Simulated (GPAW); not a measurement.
The system is MgF2.

```xyz
3
Lattice="3.2449 0.0000 0.0000 0.0000 1.4154 3.4956 0.0000 -1.4154 3.4956" Properties=species:S:1:pos:R:3 pbc="T T T"
Mg    1.6224    0.0000    6.9012
F     1.6224    0.0000    4.8947
F     0.0000    0.0000    3.0605
```

The cell comes from a database or a generator and needn't be the stable form of this composition.

Program: GPAW 26.7.0. Alike in all runs: task single point; no spin polarisation; cell as given; k mesh 8 × 10 × 10; cutoff (eV) 800.

Task: Order these runs on this cell by their band gap on the k mesh, lowest first.
A. level PBEsol; potentials or basis PAW data sets generated in the run's folder for this functional, pw; smearing fermi-dirac 0.02 eV
B. level RPBE; potentials or basis the program's PAW data sets (release 1.2.1) made for this functional, pw; smearing gaussian 0.02 eV
C. level PBE; potentials or basis GPAW PAW data sets (gpaw-data 1.2.1), pw; smearing gaussian 0.1 eV
D. level LDA; potentials or basis the program's PAW data sets (release 1.2.1) made for this functional, pw; smearing gaussian 0.1 eV

Result: D (5.30 eV), A (5.45 eV), C (5.61 eV), B (5.89 eV).

A k mesh can miss the band edges.

Wall time of the runs with 3 atoms in the input: PBE single point, 1.9 min; LDA single point, 1.9 min; RPBE single point, 2 min; PBEsol single point, 2 min. They ran on one thread of Arm Neoverse V1. This isn't a like-for-like benchmark. The hosts were shared with other jobs, which can slow a run.
